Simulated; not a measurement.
Input and command of a calculation (plane waves; scalar-relativistic PAW potentials unless the input names others):

```yaml
crystal:
  lattice:
    - [3.6867583065, 0.0, 0.0]
    - [0.0, 3.6867583065, 0.0]
    - [0.0, 0.0, 10.0685399168]
  atoms:
    - { symbol: Zr, position: [0.5, 0.0, 0.7117206587] }
    - { symbol: Zr, position: [0.0, 0.5, 0.2882793413] }
    - { symbol: Si, position: [0.0, 0.0, 0.5] }
    - { symbol: Si, position: [0.5, 0.5, 0.5] }
    - { symbol: Te, position: [0.5, 0.0, 0.1530543869] }
    - { symbol: Te, position: [0.0, 0.5, 0.8469456131] }
basis:
  ecutwfc: "20 eV"
kpoints:
  mp_grid: { grid: [10, 10, 4] }
hamiltonian:
  xc: pbe
  dispersion: d3bj
scf:
  occupations: { method: gaussian, width: 0.1 }
  max_iter: 75
output:
  forces: true
  eigenvalues: true
  stress: true
```

```bash
dft run input.yaml --threads 1 --pin off --max-ram 2560MiB --backend cpu --events-out ev --progress --plain --runs-dir out
```

Q: Will this input run?

A: The program refuses it, because of a cutoff far too low (basis.ecutwfc: 420 → "20 eV"). With the sound run's settings it is accepted.

Abridged log:
```
Error: inconsistent input (basis.ecutwfc, kpoints): the smallest per-k basis holds n_pw = 22 plane waves (k-point 47, counted from 0 among those solved) but the deck needs at least 33 band(s) per channel, and no run solves more bands than the smallest per-k basis has plane waves; raise basis.ecutwfc until the smallest per-k basis, which caps the automatic band count, holds at least 33 plane waves
```